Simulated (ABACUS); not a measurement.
## Ti: equation of state with WC

The system is Ti.

```
Ti
1.0
    -1.64100    1.64100    1.64100
     1.64100   -1.64100    1.64100
     1.64100    1.64100   -1.64100
Ti
1
Direct
  0.00000 0.00000 0.00000
```

This isn't the form of Ti at room conditions, which is hcp.

```
Program                                       : ABACUS 3.10.1
Task                                          : equation of state
Functional                                    : WC
Potentials or basis                           : PseudoDojo NC SR 0.5 PBE standard
Cutoff                                        : 1143 eV
Density cutoff                                : 4572 eV
Basis                                         : plane waves
k mesh                                        : 9 × 9 × 9
Occupations                                   : fermi-dirac, width 0.05 eV
Spin                                          : no spin polarisation
Radial cutoff of the potentials (pseudo_rcut) : 10 bohr
SCF threshold on the density                  : 1e-08
Max SCF steps                                 : 100
Eigensolver                                   : dav
Mixing                                        : broyden
Mixing share                                  : 0.7
Symmetry key                                  : 1
```

| Property | Result |
| --- | --- |
| Equilibrium volume | 16.61 Å³/atom (rough: see the caveat) |
| Bulk modulus | 115 GPa (rough) |

Energy against volume, from the lowest point:
```
volume (Å³/atom)  energy (meV/atom)
          16.616               0.00
          17.323              10.23
          18.030              38.26
          18.737              80.98
```

All runs of the series together: 5.9 s on 4 threads of Intel(R) Xeon(R) Platinum 8488C (Sapphire Rapids) (shared host).

Caveat: the minimum lies near or beyond the end of the volumes run; the potentials were made for another functional, which shifts forces and pressure.
